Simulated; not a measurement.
Ti3AlN: a faulty run and its cure

The input below was meant for crystalline Ti3AlN, with PBE, plane waves and PAW.

```yaml
crystal:
  lattice:
    - [4.1170085867, 0.0, 0.0]
    - [0.0, 4.1170085867, 0.0]
    - [0.0, 0.0, 4.1170085867]
  atoms:
    - { symbol: Ti, position: [0.5, 0.0, 0.5] }
    - { symbol: Ti, position: [0.5, 0.5, 0.0], spin: 2.0 }
    - { symbol: Ti, position: [0.0, 0.5, 0.5] }
    - { symbol: Al, position: [0.0, 0.0, 0.0] }
    - { symbol: "N", position: [0.5, 0.5, 0.5] }
basis:
  ecutwfc: 420
kpoints:
  mp_grid: { grid: [10, 10, 10] }
hamiltonian:
  xc: pbe
scf:
  occupations: { method: gaussian, width: 0.1 }
output:
  forces: true
  stress: true
  eigenvalues: true
  populations: true
magnetization:
  spin_polarized: false
```

Command:

```bash
dft run input.yaml --threads 1 --pin off --max-ram 2560MiB --backend cpu --events-out ev --progress --plain --runs-dir out
```

The program printed:

```text
Error: inconsistent input (magnetization.spin_polarized): false but per-atom `spin:`, `per_species`, `initial_magnetization`, `magnetic_field`, or `spin_locking` is set
```

**Question.** Why did this happen?

**Answer.** The fault is starting moments without spin polarisation. Moments need two spin channels. The cure is the moments removed, as this run is meant to be without spin (a magnetic crystal would need spin polarisation switched on instead).

Mended input, as a difference:

```diff
 crystal:
   atoms:
-    - { symbol: Ti, position: [0.5, 0.5, 0.0], spin: 2.0 }
+    - { symbol: Ti, position: [0.5, 0.5, 0.0] }
-magnetization:
-  spin_polarized: false
```

The mended run converges, with a pressure of 1.16 GPa, no gap.

The mended run took 11 s on 1 thread of Intel(R) Xeon(R) Platinum 8488C (Sapphire Rapids), with other jobs on the host, peak memory 0.43 GiB.